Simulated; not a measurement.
# Pb (Fm-3m): notebook, part 2 of 2

## (9) Single point, PBE, 32.14 Å³/atom (volume scaled by 1.06)

Input file input.yaml:

```yaml
crystal:
  lattice:
    - [0.0, 2.5235621278, 2.5235621278]
    - [2.5235621278, 0.0, 2.5235621278]
    - [2.5235621278, 2.5235621278, 0.0]
  atoms:
    - { symbol: Pb, position: [0.0, 0.0, 0.0] }
kpoints:
  mp_grid: { grid: [9, 9, 9] }
scf:
  occupations: { method: fermi_dirac, width: 0.05 }
hamiltonian:
  xc: pbe
  pseudopotentials: { kind: all_electron, lapw: { basis_error: 0.0005 } }
output:
  forces: true
  stress: true
  eigenvalues: true
```

Potentials or basis: all-electron LAPW, scalar-relativistic.

Command:

```bash
> dft run input.yaml --threads 1 --pin off --max-ram 2560MiB --backend cpu --events-out ev --progress --plain --runs-dir out
```

Run time: 4.3 s. Hardware: 1 thread of Arm Neoverse V1, shared host; peak memory 0.24 GiB.

Results (log left out):

```yaml
Free_energy: -568066.6155 eV
Pressure: -0.3 GPa
Band_gap_on_the_k_mesh: none (metal or under the smearing width)
```

## (10) Band structure, r2SCAN+D4, collinear spin, program default start, total moment locked

Input file input.yaml:

```yaml
crystal:
  lattice: { a: 3.5002068511, b: 3.5002068511, c: 3.5002068511, alpha: 60.0, beta: 60.0, gamma: 60.0 }
  atoms:
    - { symbol: Pb, position: [0.0, 0.0, 0.0] }
kpoints:
  mp_grid: { grid: [9, 9, 9] }
  band_path:
    path:
      - [0.0, 0.0, 0.0]
      - [0.5, 0.0, 0.5]
      - [0.5, 0.25, 0.75]
      - [0.375, 0.375, 0.75]
      - [0.0, 0.0, 0.0]
      - [0.5, 0.5, 0.5]
      - [0.625, 0.25, 0.625]
      - [0.5, 0.25, 0.75]
    npoints: 6
scf:
  occupations: { method: tetrahedron }
hamiltonian:
  xc: r2scan
  dispersion: d4
  pseudopotentials: { kind: all_electron, lapw: { basis_error: 0.001 } }
magnetization:
  spin_polarized: true
  initial_magnetization: 0.0
  spin_locking: { lock_magnetization: hard }
output:
  forces: true
  stress: true
  eigenvalues: true
```

Command:

```bash
> dft run input.yaml --threads 1 --pin off --max-ram 2560MiB --backend cpu --events-out ev --progress --plain --runs-dir out
```

Run time: 10 s. Hardware: 1 thread of Arm Neoverse V1, shared host; peak memory 0.38 GiB.

Results (log left out):

```
Free energy     : -568134.4278 eV
Absolute moment : 0.00 μB per cell
```

Caveat: the total moment is fixed, so each spin has its own Fermi level; with tetrahedron occupations forces and stress needn't match the slope of the energy.

## (11) Band structure, PBE-LYP, collinear spin, random start, moments held on the sites (volume scaled by 0.88)

Input file input.yaml:

```yaml
crystal:
  lattice:
    - [0.0, 2.3717719949, 2.3717719949]
    - [2.3717719949, 0.0, 2.3717719949]
    - [2.3717719949, 2.3717719949, 0.0]
  atoms:
    - { symbol: Pb, position_ang: [0.0, 0.0, 0.0], spin: -0.11 }
kpoints:
  mp_grid: { grid: [9, 9, 9] }
  band_path:
    path:
      - [0.0, 0.0, 0.0]
      - [0.5, 0.0, 0.5]
      - [0.5, 0.25, 0.75]
      - [0.375, 0.375, 0.75]
      - [0.0, 0.0, 0.0]
      - [0.5, 0.5, 0.5]
      - [0.625, 0.25, 0.625]
      - [0.5, 0.25, 0.75]
    npoints: 10
scf:
  occupations: { method: methfessel_paxton, width: 0.025 }
hamiltonian:
  xc: { exchange: pbe, correlation: lyp }
  pseudopotentials: { kind: all_electron, lapw: { basis_error: 0.0005 } }
magnetization:
  spin_polarized: true
  spin_locking: { lock_spins: true }
output:
  forces: true
  stress: true
  eigenvalues: true
```

Command:

```bash
> dft run input.yaml --threads 1 --pin off --max-ram 2560MiB --backend cpu --events-out ev --progress --plain --runs-dir out
```

Run time: 39 s. Hardware: 1 thread of Arm Neoverse V1, shared host; peak memory 0.32 GiB.

Results (log left out):

* Free energy: -568050.8068 eV
* Band gap along the path: none (metal or under the smearing width)
* Net moment: -0.13 μB per cell
* Absolute moment: 0.13 μB per cell
* Site moments: Pb -0.11 μB

Levels at the corners of the path, in eV from the Fermi level:
Spin up:
| point | band 14 | band 15 | band 16 | band 17 | band 18 | band 19 | band 20 | band 21 | band 22 | band 23 |
| --- | --- | --- | --- | --- | --- | --- | --- | --- | --- | --- |
| Γ | -16.72 | -16.52 | -16.52 | -12.35 | 8.74 | 8.74 | 8.74 | 10.25 | 13.52 | 13.89 |
| X | -16.33 | -16.27 | -16.27 | -6.19 | -3.45 | 2.50 | 2.50 | 6.27 | 7.55 | 19.18 |
| W | -16.65 | -16.45 | -16.27 | -6.07 | -1.27 | -1.27 | 0.55 | 12.32 | 13.27 | 13.27 |
| K | -16.43 | -16.42 | -16.33 | -6.31 | -2.31 | -1.10 | 3.59 | 7.36 | 12.59 | 17.30 |
| Γ | -16.72 | -16.52 | -16.52 | -12.35 | 8.74 | 8.74 | 8.74 | 10.25 | 13.52 | 13.89 |
| L | -16.71 | -16.32 | -16.32 | -7.92 | -4.51 | 6.61 | 6.61 | 9.74 | 11.16 | 12.42 |
| U | -16.43 | -16.42 | -16.33 | -6.31 | -2.31 | -1.10 | 3.59 | 7.36 | 12.59 | 17.30 |
| W | -16.65 | -16.45 | -16.27 | -6.07 | -1.27 | -1.27 | 0.55 | 12.32 | 13.27 | 13.27 |
Spin down:
```csv
point,band 16,band 17,band 18,band 19,band 20,band 21
Γ,-17.75,-13.26,7.69,7.69,7.69,9.68
X,-17.51,-7.32,-4.23,1.60,1.60,5.83
W,-17.51,-7.22,-2.08,-2.08,-0.15,11.61
K,-17.57,-7.45,-3.10,-1.84,2.67,6.84
Γ,-17.75,-13.26,7.69,7.69,7.69,9.68
L,-17.56,-8.99,-5.22,5.57,5.57,9.28
U,-17.57,-7.45,-3.10,-1.84,2.67,6.84
W,-17.51,-7.22,-2.08,-2.08,-0.15,11.61
```

Caveat: the SCF stop doesn't bound the stress; each atom's moment is held at its typed value, so this isn't a free magnetic state; spin-orbit coupling is left out, which moves the levels of the heavy elements.

## (12) The reference run

An earlier run on the cell as given: functional PBE; potentials or basis all-electron LAPW, scalar-relativistic; cutoff 154 eV (chosen from the basis error); basis error allowed 0.001 eV/atom; k mesh 9 × 9 × 9; occupations fermi-dirac, width 0.05 eV; no spin polarisation.

* Pressure: 2.3 GPa
* Band gap on the k mesh: none (metal or under the smearing width)

## (13) Overview

| task | level | spin | fixed moment (μB) | cell | k mesh | cutoff (eV) | smearing | moments locked | basis error allowed | gap on the mesh (eV) | pressure (GPa) | moment (μB) |
| --- | --- | --- | --- | --- | --- | --- | --- | --- | --- | --- | --- | --- |
| elastic constants | RPBE-LYP | collinear, ferromagnetic start | - | as given | 7 × 7 × 7 | 167 | methfessel-paxton 0.01 eV | - | 0.001 eV/atom | none | 8.4 | 0.02 |
| band structure | r2SCAN+D4 | collinear, program default start, total moment locked | 0.0 | as given | 9 × 9 × 9 | 154 | tetrahedron | - | 0.001 eV/atom | - | - | - |
| band structure | PBE-LYP | collinear, random start, moments held on the sites | - | volume scaled by 0.88 | 9 × 9 × 9 | 186 | methfessel-paxton 0.025 eV | each atom's moment, at its start value | 0.0005 eV/atom | - | - | 0.13 |
| single point | PBE | off | - | as given | 9 × 9 × 9 | 154 | fermi-dirac 0.05 eV | - | 0.001 eV/atom | none | 2.3 | - |

Alike in all rows: potentials or basis all-electron LAPW, scalar-relativistic.

Caveats: the cell is more than 3 GPa from zero pressure, which shifts response properties (some runs); the program listed the state as in doubt (some runs); the k mesh is thin for a metal, which can move the energy by tens of meV per atom (some runs); the elastic tensor has a negative eigenvalue, so either the cell is unstable as it stands or the mesh is too thin (some runs); the total moment is fixed, so each spin has its own Fermi level (some runs); with tetrahedron occupations forces and stress needn't match the slope of the energy (some runs); the SCF stop doesn't bound the stress (some runs).

Compare energies only between runs with the same functional and basis.
